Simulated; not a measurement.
## Ga$_{2}$O$_{3}$: generalised stacking fault

The calculation used an electronic-structure code, DFT r2SCAN, scalar-relativistic, plane waves, PAW. Settings: plane waves to 500 eV, k-mesh 5×5×3 (Γ-centred), Gaussian smearing 0.05 eV. No spin polarisation. Energies are free energies at this smearing, counted from the undisturbed cell; pressure is positive in compression.

Zero of the scan (relaxed at this level; this form isn't the usual structure):

```xyz
20
Lattice="-4.9846 0.0000 0.0000 -2.4923 -4.3168 0.0000 -2.4923 -1.4389 8.9613" Properties=species:S:1:pos:R:3 pbc="T T T"
Ga   -4.7876   -2.7641    8.5496
Ga   -7.2799   -4.2030    4.0689
Ga   -4.7876   -2.7641    5.7160
Ga   -7.2799   -4.2030    1.2353
Ga   -2.2953   -1.3252    3.4756
Ga   -7.2799   -4.2030    7.9563
Ga   -2.2953   -1.3252    6.3093
Ga   -4.7876   -2.7641    1.8286
O    -5.7664   -4.2030    2.6521
O    -3.2741   -2.7641    7.1328
O    -3.0520   -2.8924    2.6521
O    -5.5443   -1.4534    7.1328
O    -5.5443   -1.1969    2.6521
O    -5.5443   -4.0748    7.1328
O    -6.3010   -2.7641    0.4118
O    -3.8087   -1.3252    4.8924
O    -4.0309   -4.0748    0.4118
O    -6.5232   -2.6359    4.8924
O    -4.0309   -1.4534    0.4118
O    -4.0309   -4.3313    4.8924
```

The cut lies on the cell's a–b face, a (0 0 1) plane (indices in the standard cell, whose axes needn't be the Cartesian ones shown) of area 21.52 Å², between layers 0.82 Å apart. Vector c is tilted by f times 1·a + 0·b (length 4.985 Å) with the atoms' Cartesian places fixed: one unrelaxed fault a cell.

Over the sampled range (0.0000 to 0.9000), is the undisturbed cell the lowest point?

Yes, every other sampled point lies higher.

Does the gap on the k-mesh survive along the scan?

It is 3.56 eV in the undisturbed cell and stays between 2.36 and 3.56 eV.

The scan:

| f | γ (mJ/m²) |
| --- | --- |
| 0.0000 | 0 |
| 0.1000 | 921 |
| 0.2000 | 2396 |
| 0.3000 | 3366 |
| 0.4000 | 5441 |
| 0.5000 | 19315 |
| 0.8000 | 18899 |
| 0.9000 | 2364 |

Cost: 8 runs of about 7.4 core-minutes in all, on AMD EPYC 9R45 (Zen 5) (shared hosts).